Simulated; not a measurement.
SrSi under changes of volume

One of the cells (27.636 Å³/atom); the others are scaled copies at fixed shape and fractional positions:

```xyz
4
Lattice="2.4150 -5.6650 0.0000 2.4150 5.6650 0.0000 0.0000 0.0000 4.0400" Properties=species:S:1:pos:R:3 pbc="T T T"
Sr    2.4150    1.5862    1.0100
Sr    2.4150   -1.5862    3.0300
Si    2.4150    4.9172    1.0100
Si    2.4150   -4.9172    3.0300
```

```yaml
Program: an electronic-structure code
Functional: PBEsol
Potentials_or_basis: all-electron LAPW, scalar-relativistic
Cutoff: 178 eV (chosen from the basis error)
Basis_error_allowed: 0.001 eV/atom
k_mesh: 6 × 6 × 7
Occupations: fermi-dirac, width 0.05 eV
Spin: no spin polarisation
```

| volume (Å³/atom) | energy over the lowest point (meV/atom) | pressure (GPa) | largest force (eV/Å) |
| --- | --- | --- | --- |
| 25.977 | 2.71 | 1.4 | 0.195 |
| 26.530 | 0.00 | 0.2 | 0.231 |
| 27.083 | 0.96 | -0.8 | 0.264 |
| 27.636 | 5.21 | -1.7 | 0.294 |
| 28.188 | 12.41 | -2.5 | 0.322 |
| 28.741 | ? | ? | ? |
| 29.294 | 34.44 | -3.8 | 0.371 |

Task: What does the run at 28.741 Å³/atom give?

Result: Energy over the lowest point 22.25 meV/atom; pressure -3.2 GPa; largest force 0.347 eV/Å.

Worked out: A Birch-Murnaghan fit of order 3 (a polynomial in V^(-2/3)) to the other rows has its minimum at 26.65 Å³/atom with B0 = V·E''(V) = 50 GPa and B' = 4.4 at fixed shape and positions, which overstates the stiffness. It gives 22.24 meV/atom at 28.741 Å³/atom, against the run's 22.25, and -dE/dV = -3.2 GPa, against -3.2.

Energies are extrapolated to zero smearing.

The runs don't all hold the same shells in valence.

Cost: 7 timed runs behind this (PBEsol single point; inputs of 4 atoms) needed 19 to 20 s of wall time each (median 20 s), on 2 threads of Arm Neoverse V1. Launch command: `dft run input.yaml --threads 2 --pin off --max-ram 8192MiB --backend cpu --events-out ev --progress --plain --runs-dir out`. The hosts were shared with other jobs. The program was a development build.
